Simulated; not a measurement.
## Bi₂Te₃: a faulty run and its cure

Someone meant to compute Bi₂Te₃ with PBE, plane waves and PAW and wrote this input.

```yaml
crystal:
  lattice:
    - [2.2085012539, 1.2750787934, 9.94667]
    - [-2.2085012539, 1.2750787934, 9.94667]
    - [0.0, -2.5501575869, 9.94667]
  atoms:
    - { symbol: Bi, position: [0.0, 0.0, 0.0] }
    - { symbol: Bi, position: [0.402, 0.402, 0.402] }
    - { symbol: Te, position: [0.611, 0.611, 0.611] }
    - { symbol: Te, position: [0.2, 0.2, 0.2] }
    - { symbol: Te, position: [0.812, 0.812, 0.812] }
basis:
  ecutwfc: 420
kpoints:
  mp_grid: { grid: [12, 12, 12] }
hamiltonian:
  xc: pbe
scf:
  occupations: { method: gaussian, width: 0.1 }
  max_iter: 69
output:
  forces: true
  stress: true
  eigenvalues: true
```

Command:

```bash
dft run input.yaml --threads 1 --pin off --max-ram 2560MiB --backend cpu --events-out ev --progress --plain --runs-dir out
```

Output, shortened (HF is the Harris–Foulkes energy, dr2 the density residual in eV):

```text
basis.fft_grid_basis auto: the FFT boxes are laid along the combinations [[1, 0, -1], [0, 1, -1], [0, 0, 1]] of the cell's own vectors, 4.417, 4.417 and 10.268 Å long. The dense box has 30×30×72 points. Along the cell's own vectors, as sized, it would have 72×72×72, 5.76 times as many. Of the 6 symmetry operations that the crystal satisfies within crystal.symmetry.tolerance (time reversal apart …
Pseudopotential: Bi, paw, valence charge 15, recommended cutoff 420 eV (normal)
Pseudopotential: Te, paw, valence charge 16, recommended cutoff 420 eV (normal)
Crystal: 5 atoms, lattice volume = 168.060 Å³
Basis set: ecut = 420 eV, 3279 PW (Γ), FFT grids on a1−a3, a2−a3, a3, exchange–correlation on 60×60×144 points (8 copies of the dense FFT grid, shifted against one another)
Bands: 47, of which v1, the nominal top of the filled ones, is band 39 counted from 1 (38 counted from 0)
Symmetry: 6 space group operations
Space group: R3m (ITA 160), of the structure as read, at distance tolerance 5.5e-5 Å
k-points: 189 of 1728 (time reversal used)
Initial density: superposition of atomic densities, corrected by the library's trained network
SCF iter   1: HF=-45732.526928 eV  Δρ=2.67e-3  dr2=1.08e-1
SCF iter   2: HF=-45732.540075 eV  Δρ=4.23e-3  dr2=3.23e-1
SCF iter   3: HF=-45732.515061 eV  Δρ=7.82e-4  dr2=1.08e-2
SCF iter   4: HF=-45732.514236 eV  Δρ=1.62e-4  dr2=7.61e-5
SCF iter   5: HF=-45732.514230 eV  Δρ=5.61e-5  dr2=5.01e-6
SCF iter   6: HF=-45732.514229 eV  Δρ=1.22e-5  dr2=4.05e-7
SCF iter   7: F=-45732.514229 eV  HF=-45732.514230 eV  Δρ=4.68e-6  dr2=6.15e-8
SCF 1 converged in 7 iterations: F = -45732.514229 eV  dr2 = 6.15e-8
SCF converged after 7 iterations
Free energy (F): -45732.514229 eV
E sigma→0 (E₀):  -45732.510538 eV
Entropy (-TS):   -0.007382 eV (-1.476 meV/atom)
Fermi energy:    9.564390 eV
--- Forces (eV/Å), atoms counted from 1 ---
  atom   1  Bi    -0.00000000    -0.00000000     0.86647118
  atom   2  Bi    -0.00000000    -0.00000000     0.82679774
  atom   3  Te     0.00000000     0.00000000    -1.20084197
  atom   4  Te    -0.00000000    -0.00000000     0.78446874
  atom   5  Te     0.00000000     0.00000000    -1.27694075
--- Stress (GPa, compression-positive) ---
        2.158541       0.000000      -0.000000
        0.000000       2.158541       0.000000
       -0.000000       0.000000       0.961422
  P = ⅓ Tr σ = 1.7595 GPa (17.595 kbar)
```

Task: What is the cause?
A. Two atoms' positions swapped
B. A cutoff meant in rydberg typed as eV
C. Lattice vectors converted from bohr twice
D. An atom left out of the cell, with fixed occupations
E. An atom listed twice

Result: A. Two unlike atoms sit on each other's sites. The cure is the atoms on their own sites.

Mended input, as a difference (which also takes the iteration limit of the reference run):

```diff
 crystal:
   atoms:
-    - { symbol: Bi, position: [0.0, 0.0, 0.0] }
+    - { symbol: Bi, position: [0.812, 0.812, 0.812] }
-    - { symbol: Te, position: [0.812, 0.812, 0.812] }
+    - { symbol: Te, position: [0.0, 0.0, 0.0] }
 scf:
-  max_iter: 69
```

Result of the mended run: no gap, a largest force of 1.216 eV/Å. The faulty run's energy lay 29.9 meV per atom higher.

The mended run took 2.9 min on 1 thread of Intel(R) Xeon(R) Processor @ 2.70GHz (shared host), peak memory 1.1 GiB.

This form isn't the usual stable structure of the compound.